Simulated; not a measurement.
Input of a run:

File input.yaml:

```yaml
crystal:
  lattice:
    - [4.208933, 0.0, 0.0]
    - [0.0, 4.208933, 0.0]
    - [0.0, 0.0, 4.208933]
  atoms:
    - { symbol: Pb, position: [0.499385, 0.500419, 0.500842] }
    - { symbol: Zr, position: [-0.003534, 0.004621, 0.004654] }
    - { symbol: O, position: [-0.00804, 0.498802, 0.002456] }
    - { symbol: O, position: [0.010831, 0.009192, 0.489145] }
    - { symbol: O, position: [0.50011, 0.003217, 0.009099] }
hamiltonian:
  xc: pbesol
  pseudopotentials: { kind: paw }
kpoints:
  mp_grid: { grid: [6, 6, 6] }
scf:
  occupations: { method: fermi_dirac, width: 0.05 }
output:
  forces: true
  stress: true
  eigenvalues: true
```

Potentials or basis: built-in PAW.

Command:

```console
$ dft run input.yaml --threads 2 --pin off --max-ram 5632MiB --backend cpu --events-out ev --progress --plain --runs-dir out
```

(1) What does it give for the pressure?

(2) Predict the largest force.

(3) What does it give for the band gap on the k mesh?

## Answers

(1) -7.1 GPa.

(2) 0.801 eV/Å.

(3) 2.19 eV, indirect (least direct gap 2.34 eV).

Caveat: the pressure holds a Pulay correction of +0.5 GPa for the finite cutoff; spin-orbit coupling is left out, which as a rule narrows the gap of such compounds by several tenths of an eV; the PAW data sets come from PBE, with cores solved anew for the run's functional, which leaves a small shift of forces and pressure.
